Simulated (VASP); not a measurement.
# HfSiO4 (I4_1/amd) in VASP: notebook, part 2 of 2

VASP 6.6.1.

## (3) Relaxation of cell and atoms, LDA

This run uses another cell than the first one, of 10.73 Å³/atom, 1.022 times its volume.

Contents of INCAR:

```
SYSTEM = HfSiO4
PREC     = Accurate       ! precision mode
ENCUT    = 600            ! plane-wave cutoff, eV
EDIFF    = 1E-6           ! SCF threshold, eV
ISMEAR   = 0              ! smearing method
SIGMA    = 0.01           ! smearing width, eV
LREAL    = .False.        ! projectors in reciprocal space
LASPH    = .True.         ! aspherical terms in the spheres
NELM     = 100            ! most SCF steps
ALGO     = Fast           ! electronic algorithm
ISIF     = 3              ! what is computed and relaxed
LWAVE    = .False.        ! write WAVECAR
LCHARG   = .False.        ! write CHGCAR
GGA      = CA             ! functional
IBRION   = 2              ! ionic algorithm
NSW      = 100            ! ionic steps
EDIFFG   = -0.003         ! ionic threshold
```

Contents of KPOINTS:

```
Automatic mesh
0
Gamma
  4 4 4
  0 0 0
```

Contents of POSCAR:

```
HfSiO4
1.0
   -3.2862500000      3.2862500000      2.9816000000
    3.2862500000     -3.2862500000      2.9816000000
    3.2862500000      3.2862500000     -2.9816000000
Hf Si O
2 2 8
Direct
    0.7500000000      0.2500000000      0.5000000000
    0.0000000000      0.0000000000      0.0000000000
    0.2500000000      0.7500000000      0.5000000000
    0.5000000000      0.5000000000      0.0000000000
    0.1353000000      0.3198000000      0.8155000000
    0.0698000000      0.7543000000      0.6845000000
    0.5043000000      0.3198000000      0.1845000000
    0.0698000000      0.3853000000      0.3155000000
    0.6147000000      0.9302000000      0.6845000000
    0.6802000000      0.8647000000      0.1845000000
    0.2457000000      0.9302000000      0.3155000000
    0.6802000000      0.4957000000      0.8155000000
```

Potentials or basis: VASP PAW LDA potentials, release 64 (Hf_pv, Si, O).

On the command line:

```sh
$ cat potpaw_LDA.64/Hf_pv/POTCAR potpaw_LDA.64/Si/POTCAR potpaw_LDA.64/O/POTCAR > POTCAR
$ mpirun -np 1 vasp_std > vasp.out
```

OUTCAR:

```text
SYSTEM = HfSiO4
   PREC = Accurate
   ENCUT = 600
   EDIFF = 1E-6
   ISMEAR = 0
   LREAL = .False.
   LASPH = .True.
   NELM = 100
   ISIF = 3
   GGA = CA
   IBRION = 2
   NSW = 100
   EDIFFG = -0.003

 ion  position               nearest neighbor table
   1  0.750  0.250  0.500-   5 2.11   7 2.11  10 2.11  12 2.11   9 2.26   6 2.26   8 2.26  11 2.26
                             3 2.98   3 2.98   2 3.61   2 3.61   2 3.61   2 3.61
   2  0.000  0.000  0.000-   6 2.11   8 2.11   9 2.11  11 2.11   7 2.26  10 2.26   5 2.26  12 2.26
                             4 2.98   4 2.98   1 3.61   1 3.61   1 3.61   1 3.61
   3  0.250  0.750  0.500-   6 1.62   8 1.62   9 1.62  11 1.62   1 2.98   1 2.98
   4  0.500  0.500  0.000-   5 1.62   7 1.62  10 1.62  12 1.62   2 2.98   2 2.98
   5  0.135  0.320  0.816-   4 1.62   1 2.11   2 2.26
   6  0.070  0.754  0.684-   3 1.62   2 2.11   1 2.26
   7  0.504  0.320  0.184-   4 1.62   1 2.11   2 2.26
   8  0.070  0.385  0.316-   3 1.62   2 2.11   1 2.26
   9  0.615  0.930  0.684-   3 1.62   2 2.11   1 2.26
  10  0.680  0.865  0.184-   4 1.62   1 2.11   2 2.26
  11  0.246  0.930  0.316-   3 1.62   2 2.11   1 2.26
  12  0.680  0.496  0.816-   4 1.62   1 2.11   2 2.26

  LATTYP: Found a body centered tetragonal cell.
 ALAT       =     6.5725000000
 C/A-ratio  =     0.9072955496

  Lattice vectors:

 A1 = (  -3.2862500000,   3.2862500000,   2.9816000000)
 A2 = (   3.2862500000,  -3.2862500000,   2.9816000000)
 A3 = (   3.2862500000,   3.2862500000,  -2.9816000000)

Analysis of symmetry for initial positions (statically):
=====================================================================
 Subroutine PRICEL returns:
 Original cell was already a primitive cell.

 Routine SETGRP: Setting up the symmetry group for a
 body centered tetragonal supercell.

 Subroutine GETGRP returns: Found 16 space group operations
 (whereof  8 operations were pure point group operations)
 out of a pool of 16 trial point group operations.

The static configuration has the point symmetry D_2d.
 The point group associated with its full space group is D_4h.

Analysis of symmetry for dynamics (positions and initial velocities):
=====================================================================
 Subroutine PRICEL returns:
 Original cell was already a primitive cell.
[... 147 lines left out ...]
   LRPA    =     F    only Hartree local field effects (RPA)
 conjugate gradient relaxation of ions
 non-spin polarized calculation
 RMM-DIIS sequential band-by-band and
 Gauss-broadening in eV      SIGMA  =   0.01
  energy-cutoff  :      600.00
  volume of cell :      128.80
 maximum number of plane-waves:      4340
 NGX is ok and might be reduce to    48
   NGX = 23   NGY = 23   NGZ = 23

--------------------------------------- Ionic step        1  -------------------------------------------

 number of electron      76.0000006 magnetization

 Free energy of the ion-electron system (eV)
  ---------------------------------------------------
  ext. energy  EPLUGINS =         0.00000000
  ---------------------------------------------------
  free energy    TOTEN  =      -119.00266341 eV

  energy without entropy =     -119.00266341  energy(sigma->0) =     -119.00266341

------------------------ aborting loop because EDIFF is reached ----------------------------------------

  FORCE on cell =-STRESS in cart. coord.  units (eV):
  Direction    XX          YY          ZZ          XY          YZ          ZX
  --------------------------------------------------------------------------------------
  -------------------------------------------------------------------------------------
  Total       -4.9886916     -4.9886916     -4.8964150      0.0000000      0.0000000     -0.0000000
  in kB      -62.0564131    -62.0564131    -60.9085467      0.0000000      0.0000000     -0.0000000
  external PRESSURE =     -61.6737910 kB  Pullay stress =       0.0000000 kB
[... 119 lines left out ...]
  FREE ENERGIE OF THE ION-ELECTRON SYSTEM (eV)
  ---------------------------------------------------
  free  energy   TOTEN  =      -119.1052838018 eV

  energy  without entropy=     -119.1052838018  energy(sigma->0) =     -119.10528380

[... ionic steps 4 to 11 ...]

--------------------------------------- Ionic step       12  -------------------------------------------

 number of electron      76.0000012 magnetization

------------------------ aborting loop because EDIFF is reached ----------------------------------------
[... 87 lines left out ...]
--------------------------------------- Ionic step       14  -------------------------------------------

 number of electron      76.0000012 magnetization

 Free energy of the ion-electron system (eV)
  ---------------------------------------------------
  ext. energy  EPLUGINS =         0.00000000
  ---------------------------------------------------
  free energy    TOTEN  =      -119.10723560 eV

  energy without entropy =     -119.10723560  energy(sigma->0) =     -119.10723560

 E-fermi :   3.3683     XC(G=0): -11.7522

 val. band max:        3.3249762109   @ k =   0.0000   0.0000   0.0000
 cond. band min:       8.7493090207   @ k =   0.5000   0.5000   0.0000
 fundamental gap:      5.4243328097
 Fermi energy:         3.3682865143

 k-point     1 :       0.0000    0.0000    0.0000
  band No.  band energies     occupation
      1     -25.5954      2.00000
      2     -25.5954      2.00000
      3     -25.4996      2.00000
      4     -25.4869      2.00000
      5     -25.3758      2.00000
      6     -25.3758      2.00000
[... 652 lines left out ...]
  FREE ENERGIE OF THE ION-ELECTRON SYSTEM (eV)
  ---------------------------------------------------
  free  energy   TOTEN  =      -119.1072356015 eV

  energy  without entropy=     -119.1072356015  energy(sigma->0) =     -119.10723560

 reached required accuracy - stopping structural energy minimisation
```

OSZICAR:

```text
N       E                     dE             d eps       ncg     rms          rms(c)
DAV:   1     0.511613282768E+03    0.51161E+03   -0.46810E+04  1170   0.185E+03
DAV:   2    -0.107694372581E+03   -0.61931E+03   -0.60823E+03  1499   0.414E+02
DAV:   3    -0.135730328192E+03   -0.28036E+02   -0.27971E+02  1359   0.881E+01
DAV:   4    -0.136075977331E+03   -0.34565E+00   -0.34513E+00  1492   0.106E+01
[... 113 lines left out ...]
RMM:   4    -0.119107233864E+03    0.32758E-06   -0.17606E-06   669   0.748E-03
  13 F= -.11910723E+03 E0= -.11910723E+03  d E =-.295803E-05
       N       E                     dE             d eps       ncg     rms          rms(c)
DAV:   1    -0.119107237243E+03   -0.30516E-05   -0.49397E-04  1220   0.123E-01    0.326E-02
RMM:   2    -0.119107236006E+03    0.12367E-05   -0.13744E-05  1131   0.205E-02    0.164E-02
RMM:   3    -0.119107235602E+03    0.40447E-06   -0.24616E-06   624   0.833E-03
  14 F= -.11910724E+03 E0= -.11910724E+03  d E =-.469603E-05
```

CONTCAR:

```text
HfSiO4
   1.00000000000000
    -3.2521129392382395    3.2521129392382395    2.9582834403693421
     3.2521129392382395   -3.2521129392382395    2.9582834403693421
     3.2521129392382395    3.2521129392382395   -2.9582834403693421
  Hf              Si              O
     2     2     8
Direct
     0.7500000000000000    0.2500000000000000    0.5000000000000000
     0.0000000000000000    0.0000000000000000    0.0000000000000000
     0.2500000000000000    0.7500000000000000    0.5000000000000000
     0.5000000000000000    0.5000000000000000    0.0000000000000000
     0.1319897122018586    0.3175021520696821    0.8144875601321766
     0.0675021520696821    0.7530145919375060    0.6855124398678234
     0.5030145919375060    0.3175021520696821    0.1855124398678236
     0.0675021520696821    0.3819897122018587    0.3144875601321765
     0.6180102877981414    0.9324978479303179    0.6855124398678234
     0.6824978479303179    0.8680102877981414    0.1855124398678236
     0.2469854080624943    0.9324978479303179    0.3144875601321765
     0.6824978479303179    0.4969854080624944    0.8144875601321766

  0.00000000E+00  0.00000000E+00  0.00000000E+00
  0.00000000E+00  0.00000000E+00  0.00000000E+00
  0.00000000E+00  0.00000000E+00  0.00000000E+00
  0.00000000E+00  0.00000000E+00  0.00000000E+00
  0.00000000E+00  0.00000000E+00  0.00000000E+00
  0.00000000E+00  0.00000000E+00  0.00000000E+00
  0.00000000E+00  0.00000000E+00  0.00000000E+00
  0.00000000E+00  0.00000000E+00  0.00000000E+00
  0.00000000E+00  0.00000000E+00  0.00000000E+00
  0.00000000E+00  0.00000000E+00  0.00000000E+00
  0.00000000E+00  0.00000000E+00  0.00000000E+00
  0.00000000E+00  0.00000000E+00  0.00000000E+00
```

Run time: 6.5 min. Hardware: 1 thread of Intel Xeon Platinum 8559C (Emerald Rapids), shared host; peak memory 0.3 GiB.

Results:

```
Free energy                            : -119.1072 eV
Relaxed volume                         : 10.43 Å³/atom
Relaxed cell                           : a = 5.468 Å, b = 5.468 Å, c = 5.468 Å, α = 107.02°, β = 107.02°, γ = 114.50°
Space group after relaxing (to 0.05 Å) : I4_1/amd (No. 141)
Energy gained by relaxing              : 8.7 meV/atom
Ionic steps                            : 14
Pressure after relaxing                : 0.0 GPa
Band gap on the k mesh                 : 5.42 eV, indirect (least direct gap 5.87 eV)
```

The path:
| step | energy change (eV) | largest force (eV/Å) | pressure (GPa) | volume (Å³) |
| --- | --- | --- | --- | --- |
| 1 | 0.0000 | 0.5349 | -6.17 | 128.80 |
| 2 | 0.0123 | 0.4443 | 8.20 | 121.25 |
| 3 | -0.1026 | 0.1034 | 0.34 | 125.03 |
| 4 | -0.1026 | 0.0941 | 0.50 | 124.95 |
| 5 | -0.1019 | 0.1845 | -0.59 | 125.30 |
| 6 | -0.1039 | 0.0503 | 0.01 | 125.11 |
| 7 | -0.1045 | 0.0136 | -0.07 | 125.17 |
| 8 | -0.1045 | 0.0127 | -0.08 | 125.18 |
| 9 | -0.1045 | 0.0051 | 0.07 | 125.11 |
| 10 | -0.1045 | 0.0052 | 0.08 | 125.11 |
| 11 | -0.1046 | 0.0088 | 0.00 | 125.15 |
| 12 | -0.1046 | 0.0066 | 0.01 | 125.14 |
| 13 | -0.1046 | 0.0044 | 0.00 | 125.16 |
| 14 | -0.1046 | 0.0007 | 0.01 | 125.15 |

Final structure:
```
Hf Si O
1.0
    -3.25211    3.25211    2.95828
     3.25211   -3.25211    2.95828
     3.25211    3.25211   -2.95828
Hf Si O
2 2 8
Cartesian
  0.0000 3.2521 1.4791
  0.0000 0.0000 0.0000
  3.2521 0.0000 1.4791
  0.0000 0.0000 2.9583
  3.2521 2.0455 -1.0798
  4.4587 0.0000 0.3994
  0.0000 1.2066 1.8785
  2.0455 0.0000 0.3994
  3.2521 1.2066 2.5589
  1.2066 0.0000 4.0380
  3.2521 -1.2066 2.5589
  2.0455 3.2521 1.0798
```

Levels at points of the mesh, in eV from the valence-band top:
```
           k point  band 35  band 36  band 37  band 38  band 39  band 40  band 41  band 42
(0.00, 0.00, 0.00)    -0.58    -0.55    -0.55     0.00     5.87     6.21     6.21     6.35
(0.50, 0.00, 0.00)    -0.98    -0.87    -0.28    -0.17     5.74     5.90     6.74     6.93
(0.50, 0.50, 0.00)    -0.97    -0.97    -0.65    -0.65     5.42     5.42     6.63     6.63
(0.50, 0.50, 0.50)    -1.15    -1.15    -0.84    -0.84     6.42     6.42     6.76     6.76
```

Caveat: spin-orbit coupling is left out, which moves the levels of the heavy elements.
